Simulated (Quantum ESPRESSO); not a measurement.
A run of Quantum ESPRESSO 7.5 is set up as follows.

run.py

```python
import numpy as np
from ase.calculators.espresso import Espresso, EspressoProfile
from ase.io import read

atoms = read('POSCAR')

input_data = {
    'control': {'calculation': 'scf', 'prefix': 'pwscf', 'outdir': './tmp', 'tprnfor': True, 'tstress': True, 'disk_io': 'nowf'},
    'system': {'ecutwfc': 72.0, 'nbnd': 14, 'input_dft': 'blyp', 'occupations': 'smearing', 'smearing': 'mp', 'degauss': 0.00999582, 'vdw_corr': 'grimme-d3', 'dftd3_version': 6},
    'electrons': {'conv_thr': 8e-10, 'electron_maxstep': 120, 'mixing_beta': 0.5},
}
pseudopotentials = {'Br': 'Br.upf', 'H': 'H.upf'}
profile = EspressoProfile(command='pw.x', pseudo_dir='pseudo')
dft = Espresso(profile=profile, input_data=input_data, pseudopotentials=pseudopotentials, kpts=(7, 7, 5), koffset=(0, 0, 0))
atoms.calc = dft

print(f'energy {atoms.get_potential_energy():.8f} eV')
print('forces (eV/A)')
print(np.round(atoms.get_forces(), 6))
print('stress (eV/A^3, Voigt)')
print(np.round(atoms.get_stress(), 8))
print(f'Fermi level {dft.get_fermi_level():.4f} eV')
```

File POSCAR:

```
HBr
1.0
    2.7775000000      2.8200000000      0.0000000000
    2.7775000000     -2.8200000000      0.0000000000
    0.0000000000      0.0000000000     -6.0630000000
H Br
2 2
Direct
    0.4261926000      0.5374059600      0.5374003100
    0.9261926000      0.0374059600      0.0374003100
    0.5738074000      0.4625940400      0.9625996900
    0.0738074000      0.9625940400      0.4625996900
```

Potentials or basis: unnamed-code NC SR PBE.

Command:

```sh
$ OMP_NUM_THREADS=1 python run.py
```

Question: Estimate the band gap on the k mesh.

Answer: 0.71 eV.

Question: What does it give for the pressure?

Answer: -8.4 GPa.

Question: What does it give for the largest force?

Answer: 1.742 eV/Å.

Forces on the atoms (eV/Å):
```
H   -0.176 -1.732 -0.052
H   -0.176 -1.732 -0.052
Br   0.176  1.732  0.052
Br   0.176  1.732  0.052
```

Caveat: the potentials were made for another functional, which shifts forces and pressure; this smearing can shift energies of a crystal with a gap; an odd mesh through Γ misses points on the zone boundary, where band edges often lie.

The Quantum ESPRESSO run behind this (4 atoms in its input) took 3.4 min of wall time on one thread of AMD EPYC 7R43 (Zen 3). The host was shared with other jobs.
